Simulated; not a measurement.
# AuSb2 (Sb2Au-type): zero-pressure volume and bulk modulus with r²SCAN

The task here is to estimate one member of a computed series from the others.

Method: DFT r²SCAN, scalar-relativistic, plane waves, PAW.

2 further runs of the same task are left out: 2 for a known fault of the program. Runs told in other sessions of the task aren't counted.

## The structure to begin with

The structure is cubic, space group Fm-3m (No. 225). Conventional cell: a = 6.656 Å, b = 6.656 Å, c = 6.656 Å, α = 90.00°, β = 90.00°, γ = 90.00°. Sb (site symmetry -43m) has 4 Au at 2.88 Å in its first shell of neighbours. Au (site symmetry m-3m) has 8 Sb at 2.88 Å in its first shell of neighbours.

Structure file:

```cif
data_structure
_symmetry_space_group_name_H-M 'P 1'
_symmetry_Int_Tables_number 1
_cell_length_a 4.7065
_cell_length_b 4.7065
_cell_length_c 4.7065
_cell_angle_alpha 60.000
_cell_angle_beta 60.000
_cell_angle_gamma 60.000
_cell_volume 73.72
loop_
_atom_site_label
_atom_site_type_symbol
_atom_site_fract_x
_atom_site_fract_y
_atom_site_fract_z
_atom_site_occupancy
Sb1 Sb 0.25000 0.25000 0.25000 1
Sb2 Sb 0.75000 0.75000 0.75000 1
Au1 Au 0.00000 0.00000 0.00000 1
```

An earlier run on this cell at PBE gave 9.40 GPa at 24.573 Å³/atom (6×6×6 mesh), no gap. The cell is compressed at this level.

The first run:

The input, input.yaml:

```yaml
crystal:
  lattice:
    - [0.0, 3.3280001941, 3.3280001941]
    - [3.3280001941, 0.0, 3.3280001941]
    - [3.3280001941, 3.3280001941, 0.0]
  atoms:
    - { symbol: Sb, position: [0.25, 0.25, 0.25] }
    - { symbol: Sb, position: [0.75, 0.75, 0.75] }
    - { symbol: Au, position: [0.0, 0.0, 0.0] }
basis:
  ecutwfc: 500
  ecutrho_ratio: 4
kpoints:
  mp_grid: { grid: [6, 6, 6] }
hamiltonian:
  xc: r2scan
scf:
  occupations: { method: gaussian, width: 0.05 }
output:
  forces: true
  stress: true
  eigenvalues: true
```

On the command line:

```bash
$ dft run input.yaml --threads 4 --pin off --max-ram 8192MiB --backend cpu --events-out ev --progress --plain --runs-dir out
```

Steps of the session up to this table: At the given cell; Stepping to 25.863 Å³/atom; Stepping to 26.690 Å³/atom; Volume × 0.98 of the new zero; Volume × 1.02 of the new zero; Volume × 0.96 of the new zero; Volume × 1.04 of the new zero.

One of the session's tables, all rows but one given; the rest of the session is left out.

It belongs to the step «Energy and pressure against volume». 

```
volume (Å³/atom)  energy (meV/atom)  pressure (GPa)
          25.622              11.42            3.52
          26.156                  ?               ?
          26.690               0.00            0.02
          27.223               2.34           -1.44
          27.757               9.34           -2.75
```

Estimate the missing values for volume (Å³/atom) = 26.156.

Worked estimate for «energy (meV/atom)». A straight line through the neighbours (25.622, 11.42) and (26.690, 0.00) gives 11.42 + (0.00 − 11.42) × (26.156 − 25.622) / (26.690 − 25.622) = 5.71; a parabola fitted to 3 rows on both sides gives 3.02.

The run gave: energy (meV/atom): 2.82; pressure (GPa): 1.67. In «energy (meV/atom)» the line misses by +2.89 and the parabola by +0.20.

Wall-clock times with 3 atoms in the input, where recorded: PBE single point, 0.79 s; r2SCAN single point (7 runs), 1.8 to 2 s each. They ran on 4 threads of Arm Neoverse V1. The times give a sense of scale, and aren't a controlled comparison. The hosts were shared with other jobs. The program was a development build.
